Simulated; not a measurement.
# KMnF3: which magnetic state is lowest?

Computed with DFT PBE, scalar-relativistic, plane waves, PAW.

```yaml
crystal:
  lattice:
    - [4.18690, 0.00000, 0.00000]
    - [0.00000, 4.18690, 0.00000]
    - [0.00000, 0.00000, 4.18690]
  atoms:
    - { symbol: K, position: [0.50000, 0.50000, 0.50000] }
    - { symbol: Mn, position: [0.00000, 0.00000, 0.00000] }
    - { symbol: F, position: [0.50000, 0.00000, 0.00000] }
    - { symbol: F, position: [0.00000, 0.50000, 0.00000] }
    - { symbol: F, position: [0.00000, 0.00000, 0.50000] }
```

| Quantity | Value |
| --- | --- |
| plane-wave cutoff | 420 eV |
| Γ-centred k-mesh | 8×8×8 |
| occupation rule | Gaussian smearing, 0.02 eV |
| list of starting moments (μB, in atom order) | 0 4 0 0 0 |
| check for lower electronic states after the SCF | on |

Each order was relaxed in cell and atoms. A propagation vector, in units of the reciprocal vectors, doubles the cell, which takes an equally dense mesh. Site moments are spin moments in atom-centred spheres that scale with the neighbour distance. The states are those that the runs reached from these starts; a lower one can exist.

Q: Order the starts by the energy of the state that they reach, lowest first.
A. no spin
B. ferromagnetic
C. antiferromagnetic, doubled cell, propagation vector (1/2, 1/2, 1/2)

A: C (0.00 meV/atom), B (14.6 meV/atom), A (543 meV/atom).

```tsv
start	ends	energy above lowest (meV/atom)	site moments (μB)	gap on mesh (eV)	volume (Å³/atom)
no spin	non-magnetic	543	none over 0.05	metal	13.00
ferromagnetic	ferromagnetic	14.6	Mn +4.20, F +0.07 (×3)	1.33	15.38
antiferromagnetic, doubled cell, propagation vector (1/2, 1/2, 1/2)	antiferromagnetic	0.00	Mn +4.13, Mn -4.13	2.49	15.21
```

Symmetry holds off the tilts and polar distortions that many cubic perovskites undergo.

Cost: 3 runs of about 2.9 core-minutes in all, on Arm Neoverse V2 (shared hosts).